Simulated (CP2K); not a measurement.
EuZn2P2 under changes of volume

One of the cells (19.771 Å³/atom); the others are scaled copies at fixed shape and fractional positions:

```xyz
5
Lattice="4.0642 0.0000 0.0000 -2.0321 3.5197 0.0000 0.0000 0.0000 6.9107" Properties=species:S:1:pos:R:3 pbc="T T T"
Eu    0.0000    0.0000    0.0000
Zn    0.0000    2.3465    4.3818
Zn    2.0321    1.1732    2.5289
P     0.0000    2.3465    1.8675
P     2.0321    1.1732    5.0432
```

The cell is a database's computed one.

- Program: CP2K 2026.2
- Functional: PBEsol
- Potentials or basis: GTH_POTENTIALS Eu GTH-PBE-q17; POTENTIAL_UZH Zn GTH-PBE-q12, P GTH-PBE-q5; DZVP-MOLOPT-SR-GTH, DZVP-MOLOPT-PBE-GTH basis
- Density cutoff: 6123 eV
- k mesh: 8 × 8 × 4
- Occupations: fermi-dirac, width 0.05 eV
- Spin: collinear spin, ferromagnetic start
- Starting moments: [7.0, 0.0, 0.0, 0.0, 0.0] μB

```csv
volume (Å³/atom),energy over the lowest point (meV/atom),pressure (GPa),largest force (eV/Å)
18.585,14.23,4.6,0.190
18.980,5.26,2.7,0.121
19.376,?,?,?
19.771,0.00,-0.5,0.044
20.167,2.87,-1.8,0.067
20.562,8.91,-3.1,0.100
20.957,17.80,-4.1,0.144
```

Question: What does the run at 19.376 Å³/atom give?

Answer: Energy over the lowest point 0.67 meV/atom; pressure 1.0 GPa; largest force 0.057 eV/Å.

Worked out: A Birch-Murnaghan fit of order 3 (a polynomial in V^(-2/3)) to the other rows has its minimum at 19.64 Å³/atom with B0 = V·E''(V) = 74 GPa and B' = 4.3 at fixed shape and positions, which overstates the stiffness. It gives 0.66 meV/atom at 19.376 Å³/atom, against the run's 0.67, and -dE/dV = 1.0 GPa, against 1.0.

Energies are extrapolated to zero smearing.

Caveats: the potentials were made for another functional, which shifts forces and pressure; the basis of atomic orbitals isn't converged, which shifts pressures, moduli and gaps; a cell with one magnetic atom can't hold antiferromagnetic order, which such compounds often take; without U or exact exchange the f levels are misplaced, which can shift volumes.

Cost: 7 timed runs behind this (PBEsol single point; inputs of 5 atoms) needed 1.9 to 2.2 min of wall time each (median 2 min), on 4 MPI ranks of Intel Xeon 6975P-C (Granite Rapids). Launch command: `OMP_NUM_THREADS=1 mpirun -n 4 cp2k.psmp -i euzn2p2_eos.inp -o euzn2p2_eos.out`. The hosts were shared, so the times are rough.
